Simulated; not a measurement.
## Bi2SO2: computed properties

The calculation used DFT PBEsol, scalar-relativistic, plane waves, PAW.

Settings: cutoff 420 eV, Γ-centred mesh 8×4×8 on the computed 10-atom cell, Gaussian smearing of 0.02 eV; no spin polarisation.

The structure is relaxed at this level of theory with its symmetry kept. Whether it is the stable form of this composition wasn't checked.

The structure is orthorhombic, space group Pnnm (No. 58). Conventional cell: a = 3.822 Å, b = 11.908 Å, c = 3.819 Å, α = 90.00°, β = 90.00°, γ = 90.00°. Around Bi (site symmetry m) lie 4 O at 2.28 to 2.32 Å. S (site symmetry 2/m) has 8 Bi at 3.14 to 3.24 Å and 8 O at 3.50 to 3.57 Å as nearest neighbours. O (site symmetry m) has 4 Bi at 2.28 to 2.32 Å as nearest neighbours.

| Quantity | Value |
| --- | --- |
| Volume per atom | 117.3 bohr³ |
| Formation energy from the elements' standard states (uncorrected) | -1.025 eV/atom |
| Kohn–Sham band gap | 0.77 eV, indirect from S to Γ |
| Löwdin character of the top 1 eV of the valence band | S 3p 69 %, O 2p 17 % |
| Löwdin character of the lowest 1 eV of the conduction band | Bi 6p 64 %, O 2s 10 %, O 2p 9 %, unprojected 4 % |
| Electron masses at the edge by Cartesian direction of the standard setting (m_e; degenerate bands sorted by energy; no spin-orbit coupling) | x: 0.15; y: 0.32; z: 0.15 |
| Hole masses at the edge by Cartesian direction of the standard setting (m_e; degenerate bands sorted by energy; no spin-orbit coupling) | x: 0.99, 0.99; y: 25, 25; z: 0.34, 0.34 |
| Bader charges (e) | Bi (4 in the cell) 1.69, S (2 in the cell) -1.05, O (4 in the cell) -1.16 |

Spin-orbit coupling is left out, which matters for the bands of heavy elements.

Time and hardware: 11 of the runs behind this (inputs of 2 to 32 atoms) needed 2.4 s to 8.5 min of wall time each (median 45 s), on 2 to 8 threads of AMD EPYC 9R45 (Zen 5) or Arm Neoverse V1 (where recorded). For example: PBEsol fixed-volume relaxation (4 runs), 45 to 92 s each on 2 threads; PBEsol single point, 69 s on 2 threads; PBEsol cell relaxation, 8.5 min on 2 threads. This isn't a like-for-like benchmark. Some hosts were shared, so the times are rough. The program was a development build.
